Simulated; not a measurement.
Molecular dynamics on a 1×1×1 supercell (8 atoms) of ZnSiAs2 (I-42d), relaxed with r2SCAN. Forces come from PBEsol: a Langevin thermostat at fixed volume, 1300 K, steps of 1 fs. Computed, non-magnetic; the trajectory is short and the cell small, so nothing here is a converged average.

```yaml
crystal:
  lattice:
    - [-2.8022015652, 2.8022015652, 5.4649847513]
    - [2.8022015652, -2.8022015652, 5.4649847513]
    - [2.8022015652, 2.8022015652, -5.4649847513]
  atoms:
    - { symbol: Zn, position: [0.0, 0.0, 0.0] }
    - { symbol: Zn, position: [0.75, 0.25, 0.5] }
    - { symbol: Si, position: [0.5, 0.5, 0.0] }
    - { symbol: Si, position: [0.25, 0.75, 0.5] }
    - { symbol: As, position: [0.875, 0.8621413946, 0.4871413946] }
    - { symbol: As, position: [0.1378586054, 0.625, 0.0128586054] }
    - { symbol: As, position: [0.6121413946, 0.125, 0.9871413946] }
    - { symbol: As, position: [0.375, 0.3878586054, 0.5128586054] }
kpoints:
  mp_grid: { grid: [4, 4, 4] }
hamiltonian:
  xc: pbesol
scf:
  occupations: { method: fermi_dirac, width: 0.112 }
md:
  ensemble: nvt_langevin
  temperature: 1300
  timestep: 1.0
  n_steps: 20
  initial_velocities: maxwell_boltzmann
  seed: 7918
```

Run as `dft run input.yaml --threads 4 --pin off --max-ram 4608MiB --backend cpu --events-out ev --progress --plain --runs-dir out`. It took 3.5 min on 4 threads of Arm Neoverse N1, with other jobs on the host; peak host memory 0.84 GiB.

```tsv
step	t (fs)	T (K)	free energy F from step 0 (meV/atom)	kinetic energy (meV/atom)	largest force (eV/Å)
0	0	1138	0.0	147.0	0.11
1	1	1194	0.5	154.3	0.28
2	2	1159	2.0	149.8	0.55
3	3	1164	4.7	150.4	0.84
4	4	1217	8.5	157.3	1.15
5	5	1241	13.8	160.4	1.50
6	6	1227	20.3	158.6	1.86
7	7	1260	27.9	162.8	2.23
8	8	1160	36.4	149.9	2.60
9	9	1065	45.5	137.6	2.94
10	10	905	54.7	117.0	3.26
11	11	744	63.6	96.2	3.56
12	12	737	72.1	95.2	3.80
13	13	680	80.3	87.9	4.02
14	14	611	88.4	79.0	4.23
15	15	534	96.5	69.0	4.44
16	16	448	103.9	57.9	4.61
17	17	407	109.9	52.6	4.72
18	18	397	114.9	51.3	4.79
19	19	433	118.6	56.0	4.79
20	20	446	121.8	57.7	4.75
```

The temperature starts at 1138 K, is lowest at step 18 (397 K, 18 fs) and ends at 446 K. The thermostat hasn't had time to restore it. The atoms start on their lattice sites with kinetic energy alone, so much of it first passes into potential energy. The first value is 7/8 of the setting, since velocities are drawn without the motion of the centre of mass and T is counted over all atoms. By the last step the atoms have moved 0.12 Å in the root mean square, the drift of the whole cell taken out, 0.20 Å at most.

Positions (Å) and forces (eV/Å) at step 20:
```
Zn  -0.014   0.080   0.027    -0.241  -0.930  -0.451
Zn   0.026   2.841   2.674    -0.054  -0.337   1.075
Si   0.163  -0.127   5.400    -3.328   2.574   2.216
Si   2.787  -0.110   2.614    -0.156   1.298   1.259
As   1.403   1.390   6.838    -0.305  -0.360  -0.775
As   1.415  -1.293   4.187     1.729  -2.258  -2.796
As   1.364   4.137  -1.312     0.469  -0.577  -0.701
As   1.351   1.354   1.353     1.885   0.589   0.173
```
